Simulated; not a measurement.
MoF6 on a (111) slab of HfO$_{2}$ (Fm-3m (No. 225)), 9 planes, outer planes O (top) and O (bottom), its top face closed with OH (H on the anions), its bottom face bare, 1 a cell of 44.6 Å², relaxed and still whole (its atoms last):

```
CELL_PARAMETERS angstrom
7.17414 0.00000 0.00000
-3.58707 6.21299 0.00000
0.00000 0.00000 31.16286
ATOMIC_POSITIONS crystal
O 0.50000 0.50000 0.25672
O 0.50000 0.00000 0.25672
O 0.00000 0.50000 0.25672
O 0.00000 0.00000 0.25672
Hf 0.33333 0.16667 0.28021
Hf 0.33333 0.66667 0.28021
Hf 0.83333 0.16667 0.28021
Hf 0.83333 0.66667 0.28021
O 0.66667 0.33333 0.30371
O 0.66667 0.83333 0.30371
O 0.16667 0.33333 0.30371
O 0.16667 0.83333 0.30371
O 0.83333 0.66667 0.35070
O 0.83333 0.16667 0.35070
O 0.33333 0.66667 0.35070
O 0.33333 0.16667 0.35070
Hf 0.66667 0.33333 0.37420
Hf 0.66667 0.83333 0.37420
Hf 0.16667 0.33333 0.37420
Hf 0.16667 0.83333 0.37420
O 0.00000 0.50000 0.39769
O 0.00000 0.00000 0.39769
O 0.50000 0.50000 0.39769
O 0.50000 0.00000 0.39769
O 0.17341 0.81721 0.44675
O 0.16561 0.34925 0.44292
O 0.66560 0.84168 0.44142
O 0.67396 0.32489 0.44537
Hf 0.98473 0.48641 0.46803
Hf 0.99462 0.99571 0.46804
Hf 0.49479 0.49951 0.46660
Hf 0.49568 0.98916 0.46912
O 0.38268 0.67853 0.49767
O 0.32509 0.17200 0.48719
O 0.82030 0.66925 0.48937
O 0.85375 0.16089 0.49428
O 0.05661 0.56177 0.54108
O 0.06457 0.98004 0.55013
O 0.57576 0.47185 0.55602
O 0.54654 0.07413 0.54373
H 0.04653 0.68770 0.54995
H 0.00981 0.04724 0.56971
H 0.52526 0.54905 0.57380
H 0.54733 0.20817 0.55158
H 0.21611 0.62143 0.53375
H 0.20831 0.09357 0.54034
H 0.70209 0.58203 0.53956
H 0.70146 0.12121 0.53895
Mo 0.62311 0.93503 0.65590
F 0.76111 0.78513 0.67071
F 0.48730 0.08406 0.63970
F 0.83831 0.08500 0.61494
F 0.41132 0.78191 0.69586
F 0.78363 0.14318 0.69600
F 0.46698 0.72395 0.61481
```

These are results of DFT PBE+D3(BJ), scalar-relativistic, plane waves, PAW, not measurements. Settings: cutoff 420 eV, Γ-centred mesh 3×3×1 on the computed 55-atom cell, Gaussian smearing of 0.05 eV; no spin polarisation. The cell repeats along c with a dipole correction in the vacuum.

It binds with 0.46 eV a molecule against the clean slab and the free molecule (no zero-point or thermal terms); its shortest contact is F–H 1.98 Å. Take first-order desorption with no barrier to adsorption, no reaction on the face and an assumed prefactor of 10^13 s⁻¹.

(1) How long does a molecule stay at 473 K?

(2) Where does its peak lie in a desorption experiment heated at 1 K/s?

(3) Is this physisorption or chemisorption?

## Answers

(1) τ = ν⁻¹·exp(E/k_BT) with k_BT = 0.0408 eV: E/k_BT = 11.3, so τ ≈ 8×10^-9 s. At about one hit a site a second (10⁻⁶ mbar) the coverage is near τ × 1 s⁻¹, so a layer needs roughly 1×10^2 mbar.

(2) The peak obeys E/(k_B·T_p²) = (ν/β)·exp(−E/k_BT_p). Solving gives T_p ≈ 169 K (E/k_BT_p = 31.6). An error of 0.1 eV in E moves it by about 37 K, and larger molecules have larger prefactors, which lowers it.

(3) The tightest contact, Mo–O 3.75 Å, is 1.70 times the sum of covalent radii, and deformation and lateral interaction add up to +0.02 eV; about 0.09 e cross the plane between them. This is physisorption.

The reference crystal is the fluorite-type form of HfO2, which isn't its usual structure.

Wall times, where recorded: PBE+D3(BJ) cell relaxation (3 atoms), 2.6 s on 4 threads; PBE+D3(BJ) single point (3 runs, 7 to 55 atoms), 3.6 to 99 s each on 8 threads; PBE+D3(BJ) relaxation (3 runs, 7 to 55 atoms), 21 s to 52 min each on 4 to 8 threads. They ran on various AMD EPYC, Arm Neoverse and Intel Xeon processors. Launch command of the longest: `dft run input.yaml --threads 8 --pin off --max-ram 20480MiB --backend cpu --events-out ev --progress --plain --runs-dir out`. This isn't a like-for-like benchmark. The hosts were shared, and the program was a development build.
